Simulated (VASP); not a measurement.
The system is YHg.

```
Hg Y
1.0
     3.68000    0.00000    0.00000
     0.00000    3.68000    0.00000
     0.00000    0.00000    3.68000
Hg Y
1 1
Direct
  0.00000 0.00000 0.00000
  0.50000 0.50000 0.50000
```

| Quantity | Value |
| --- | --- |
| Program | VASP 6.6.1 |
| Task | relaxation of cell and atoms |
| Functional | PW91 |
| Potentials or basis | VASP PAW PBE potentials, release 64 (Hg, Y_sv) |
| Cutoff | 600 eV |
| k mesh | 7 × 7 × 7 |
| Occupations | fermi-dirac, width 0.05 eV |
| Spin | no spin polarisation |

At the start: pressure 2.7 GPa; volume 24.92 Å³/atom.

Q: Where does the relaxation end?

A: Over 3 steps the energy falls by 7.5 meV/atom and the volume is 25.85 Å³/atom (+3.7 %); space group Pm-3m (No. 221, to 0.05 Å).

Step by step:
```tsv
step	energy change (eV)	largest force (eV/Å)	pressure (GPa)	volume (Å³)
1	0.0000	0.0000	2.68	49.84
2	-0.0093	0.0000	-1.47	52.90
3	-0.0150	0.0000	0.00	51.69
```

Final structure:
```cif
data_structure
_symmetry_space_group_name_H-M 'P 1'
_symmetry_Int_Tables_number 1
_cell_length_a 3.7252
_cell_length_b 3.7252
_cell_length_c 3.7252
_cell_angle_alpha 90.000
_cell_angle_beta 90.000
_cell_angle_gamma 90.000
_cell_volume 51.69
loop_
_atom_site_label
_atom_site_type_symbol
_atom_site_fract_x
_atom_site_fract_y
_atom_site_fract_z
_atom_site_occupancy
Hg1 Hg 0.00000 0.00000 0.00000 1
Y1 Y 0.50000 0.50000 0.50000 1
```

Caveat: the PAW data sets were made with another functional, which shifts forces and pressure a little.

Cost: the PW91 cell relaxation behind this (2 atoms in its input) needed 32 s of wall time on one MPI rank of AMD EPYC 9R45 (Zen 5). Launch command: `mpirun -np 1 vasp_std > vasp.out`. The host was shared, so the time is rough.
